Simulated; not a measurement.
# What DFT gives for SrIr2

```
Sr Ir
1.0
     0.00000    3.90031    3.90031
     3.90031    0.00000    3.90031
     3.90031    3.90031    0.00000
Sr Ir
2 4
Direct
  0.00000 0.00000 0.00000
  0.25000 0.25000 0.25000
  0.62500 0.62500 0.62500
  0.12500 0.62500 0.62500
  0.62500 0.62500 0.12500
  0.62500 0.12500 0.62500
```

Level: PBE, non-collinear spin; 420 eV; 8×8×8 Γ-centred mesh; fermi-dirac occupations (width 0.1 eV); the program, fixed geometry.

The state carries no moments; the state need not be the lowest.

(1) How is the charge shared?

(2) Describe some of the short contacts.

(3) Is it stable against the elements?

(4) What does the stress say?

(5) Is there a gap?

(6) Are the atoms at rest?

Origin: a database entry at a rescaled volume.

## Answers

(1) Bader charges in e: Sr +1.29, Ir -0.64. In the mean Sr gives up most and Ir takes most.

(2) Ir–Ir at 2.76 Å: least valence density 0.41 e/Å³ and ELF 0.36 there. Sr–Ir at 3.23 Å: least valence density 0.14 e/Å³ and ELF 0.09 there. Sr–Sr at 3.38 Å: least valence density 0.06 e/Å³ and ELF 0.02 there. Both are smooth PAW fields, read partly inside the augmentation spheres.

(3) -0.25 eV an atom against the elements' usual phases (free molecules for gases, crystals otherwise, with no correction for O₂ or N₂), so it is bound against them; other compounds may still compete. Relaxing would lower it.

(4) The pressure is -2.8 GPa (compression positive), so with the atoms held at these fractions the cell would first shrink.

(5) It is a metal, with about 6.3 states/eV a cell as the mean within 0.25 eV of the Fermi level, mostly Ir d (94 %).

(6) The forces vanish by the symmetry of the sites.

Timing: the run behind this (6 atoms in its input) took 5.5 min of wall time on 2 threads (processor not recorded). The program was a development build.
